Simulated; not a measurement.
The system is VS.

```
V S
1.0
     3.34000    0.00000    0.00000
    -1.67000    2.89252    0.00000
     0.00000    0.00000    5.78500
V S
2 2
Direct
  0.00000 0.00000 0.50000
  0.00000 0.00000 0.00000
  0.66667 0.33333 0.75000
  0.33333 0.66667 0.25000
```

Base run:

| Quantity | Value |
| --- | --- |
| Program | unnamed code |
| Functional | PBEsol |
| Potentials or basis | built-in PAW |
| Cutoff | 420 eV (not typed: the program's choice for these potentials) |
| k mesh | 9 × 9 × 5 |
| Occupations | gaussian, width 0.05 eV |
| Spin | collinear spin, ferromagnetic start |
| Starting moments | [2.0, 2.0, 0.0, 0.0] μB |

Its results: band gap on the k mesh none (metal or under the smearing width); pressure -10.3 GPa; net moment 0.00 μB per cell.

The run is repeated on the same cell with these changes: functional from PBEsol to PBE. What comes out?

Band gap on the k mesh none (metal or under the smearing width); pressure -3.8 GPa; net moment 0.00 μB per cell.

PBE binds less tightly than PBEsol, so the same cell stands under more pressure.

Caveats: the starting moments weren't kept; the PAW data sets come from PBE, with cores solved anew for the run's functional, which leaves a small shift of forces and pressure (some runs).

Wall-clock times with 4 atoms in the input: PBEsol single point, 8.2 s; PBE single point, 9.1 s. They ran on 2 threads of Arm Neoverse N1. Launch command: `dft run input.yaml --threads 2 --pin off --max-ram 5632MiB --backend cpu --events-out ev --progress --plain --runs-dir out`. The times give a sense of scale, and aren't a controlled comparison. The hosts were shared, and the program was a development build.
